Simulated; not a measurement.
**Density of states of Hf2Pd**

```cif
data_structure
_symmetry_space_group_name_H-M 'P 1'
_symmetry_Int_Tables_number 1
_cell_length_a 5.9892
_cell_length_b 5.9892
_cell_length_c 5.9892
_cell_angle_alpha 148.504
_cell_angle_beta 148.504
_cell_angle_gamma 45.141
_cell_volume 58.45
loop_
_atom_site_label
_atom_site_type_symbol
_atom_site_fract_x
_atom_site_fract_y
_atom_site_fract_z
_atom_site_occupancy
Hf1 Hf 0.33000 0.33000 0.00000 1
Hf2 Hf 0.67000 0.67000 0.00000 1
Pd1 Pd 0.00000 0.00000 0.00000 1
```

The runs use the primitive cell with vectors (-1.625, 1.625, 5.530), (1.625, -1.625, 5.530), (1.625, 1.625, -5.530) Å, to which the k mesh refers.

The geometry is COD entry 1522586, unchecked; take it as a test cell.

Spin polarisation is left out, and whether a magnetic state lies lower isn't shown here.

No spin–orbit coupling, which matters for the heavy atoms here.

Computed with DFT, PBE, all-electron LAPW, scalar-relativistic.

The runs use a Γ-centred 16×16×16 k mesh, Fermi–Dirac smearing of 0.03 eV, basis error target 1 meV/atom, no spin polarisation.

Question: Which of the resolved shells contributes most within 0.3 eV of the Fermi level?

Answer: Hf 5d, with 68 % of all states there; Pd 4d follows with 16 %.

Question: Where is the centre of the filled Hf 5d states between -14 eV and the top of the filled states?

Answer: -1.96 eV from the Fermi level.

Question: Tabulate the density of states.

Answer: States per eV and cell, averaged over 0.4 eV, from -5.8 to 3.6 eV, with energies (bin centres) from the Fermi level; empty bins are left out. The partial columns, the largest 5 alone, are projections on Löwdin-orthogonalised atomic shells (those that the program's projection atoms carry: the occupied ones and, for some elements, an empty d or f shell; other empty shells have no column), summed over atoms of an element. Weights on diffuse s and p shells depend on that basis and aren't pure angular character.
```tsv
E (eV)	total	Hf 5d	Pd 4d	Hf 6s	Hf 5p	Hf 5s
-5.7	0.39	0.03	0.01	0.32	0.01	0.01
-5.3	0.49	0.06	0.04	0.37	0.01	0.01
-4.9	0.74	0.13	0.13	0.45	0.01	0.01
-4.5	2.28	0.56	1.05	0.59	0.02	0.02
-4.1	4.30	1.01	2.69	0.48	0.02	0.01
-3.7	6.58	1.42	4.74	0.31	0.04	0.01
-3.3	5.37	0.84	4.31	0.15	0.02	0.00
-2.9	5.67	0.60	4.93	0.10	0.01	0.00
-2.5	2.96	0.50	2.17	0.25	0.01	0.00
-2.1	2.20	1.08	0.73	0.31	0.02	0.00
-1.7	1.73	1.03	0.44	0.19	0.02	0.00
-1.3	3.16	2.26	0.63	0.15	0.03	0.01
-0.9	4.55	3.48	0.59	0.22	0.06	0.01
-0.5	2.33	1.61	0.36	0.11	0.02	0.00
-0.1	2.13	1.45	0.31	0.11	0.01	0.00
0.3	1.61	1.07	0.24	0.10	0.01	0.00
0.7	1.06	0.65	0.08	0.09	0.00	0.00
1.1	3.73	2.81	0.26	0.20	0.02	0.01
1.5	3.41	2.89	0.18	0.11	0.01	0.01
1.9	4.29	3.67	0.23	0.11	0.01	0.01
2.3	2.71	2.36	0.15	0.07	0.00	0.00
2.7	2.05	1.81	0.11	0.04	0.00	0.00
3.1	2.06	1.77	0.10	0.06	0.00	0.00
3.5	1.76	1.41	0.09	0.11	0.00	0.01
```

Timing: the run behind this (3 atoms in its input) took 4 min of wall time on one thread (processor not recorded). Launch command: `dft run input.yaml --threads 1 --pin off --max-ram 3072MiB --backend cpu --events-out ev --progress --plain --runs-dir out`. The program was a development build.
